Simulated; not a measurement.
Density of states of SnS2 (I-42d, a = 5.784 Å, b = 5.784 Å, c = 9.952 Å, α = 90.00°, β = 90.00°, γ = 90.00°), in states per eV and primitive cell, averaged over bins of 0.4 eV. Method: DFT PBEsol, scalar-relativistic, plane waves, PAW.

Cutoff 420 eV; k points 6×6×6 on the computed 6-atom cell (Γ-centred); Gaussian smearing, width 0.02 eV; no spin polarisation.

The cell is relaxed at this level. The states (both spins) are summed by tetrahedra on a 9×9×9 mesh at the self-consistent density. Energies are bin centres; the table starts no lower than −8 eV and ends at 6 eV, or lower where the solved bands end.

The gap is 1.74 eV at this level, with the zero inside it.

```tsv
E − E_F (eV)	total	S 3p	Sn 5p	Sn 5s	S 3s
-7.85	2.35	0.89	0.08	1.14	0.21
-7.45	2.19	0.84	0.10	0.94	0.29
-7.05	1.07	0.42	0.07	0.39	0.18
-6.65	2.26	0.88	0.14	0.76	0.45
-6.25	1.49	0.60	0.10	0.46	0.31
-5.85	0.25	0.11	0.01	0.07	0.06
-5.45	0.00	0.00	0.00	0.00	0.00
-5.05	0.00	0.00	0.00	0.00	0.00
-4.65	3.81	2.40	1.23	0.02	0.10
-4.25	5.60	3.66	1.59	0.07	0.20
-3.85	2.14	1.49	0.50	0.02	0.10
-3.45	5.20	3.82	1.01	0.05	0.24
-3.05	4.33	3.35	0.70	0.03	0.17
-2.65	7.89	6.64	0.83	0.03	0.26
-2.25	2.90	2.55	0.21	0.01	0.08
-1.85	4.31	4.00	0.15	0.02	0.08
-1.45	7.95	7.52	0.18	0.03	0.09
-1.05	5.87	5.67	0.07	0.01	0.02
-0.65	0.00	0.00	0.00	0.00	0.00
-0.25	0.00	0.00	0.00	0.00	0.00
0.15	0.00	0.00	0.00	0.00	0.00
0.55	0.00	0.00	0.00	0.00	0.00
0.95	0.05	0.03	0.00	0.02	0.00
1.35	0.86	0.47	0.03	0.29	0.05
1.75	6.71	3.57	0.36	2.22	0.28
2.15	2.43	1.26	0.21	0.75	0.07
2.55	0.88	0.19	0.49	0.01	0.08
2.95	2.05	0.47	1.13	0.02	0.15
3.35	4.36	1.08	2.42	0.04	0.25
3.75	4.77	1.18	2.55	0.05	0.32
4.15	3.81	0.93	2.06	0.05	0.19
4.55	3.16	0.75	1.73	0.04	0.14
4.95	3.30	0.76	1.71	0.03	0.11
5.35	2.83	0.61	1.29	0.03	0.09
5.75	4.08	0.79	1.71	0.02	0.12
```

The columns after the total are the main Löwdin projections on the occupied valence shells of the potentials; 1 other is left out. The rest of the total lies in those, in shells that are empty in the free atom, which aren't projected, and between the atoms.

This form isn't the usual stable structure of the compound.

Cost: 1 run of about 4.8 core-minutes, on Arm Neoverse N1 (shared hosts).